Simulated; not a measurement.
Fe3Ge: equation of state with LDA

The system is Fe3Ge.

```
CELL_PARAMETERS angstrom
3.66050 0.00000 0.00000
0.00000 3.66050 0.00000
0.00000 0.00000 3.66050
ATOMIC_POSITIONS crystal
Ge 0.00000 0.00000 0.00000
Fe 0.50000 0.00000 0.50000
Fe 0.50000 0.50000 0.00000
Fe 0.00000 0.50000 0.50000
```

The cell comes from a database or a generator and needn't be the stable form of this composition.

| Item | Value |
| --- | --- |
| Program | unnamed code |
| Task | equation of state |
| Functional | LDA |
| Potentials or basis | built-in PAW |
| Cutoff | 420 eV |
| Density cutoff | 1680 eV |
| k mesh | 7 × 7 × 7 |
| Occupations | fermi-dirac, width 0.05 eV |
| Spin | collinear spin, ferromagnetic start |
| Starting moments | [0.0, 3.0, 3.0, 3.0] μB |

| Quantity | Value |
| --- | --- |
| Equilibrium volume | 11.12 Å³/atom (rough: see the caveat) |
| Bulk modulus | 244 GPa (rough) |

Energy against volume, from the lowest point:
```tsv
volume (Å³/atom)	energy (meV/atom)
11.526	0.00
11.772	15.48
12.017	36.49
12.262	62.39
12.507	92.65
12.752	126.56
12.998	163.46
```

All runs of the series together: 16 s on 2 threads of Intel(R) Xeon(R) 6975P-C (Granite Rapids) (shared host).

Caveat: the minimum lies near or beyond the end of the volumes run.
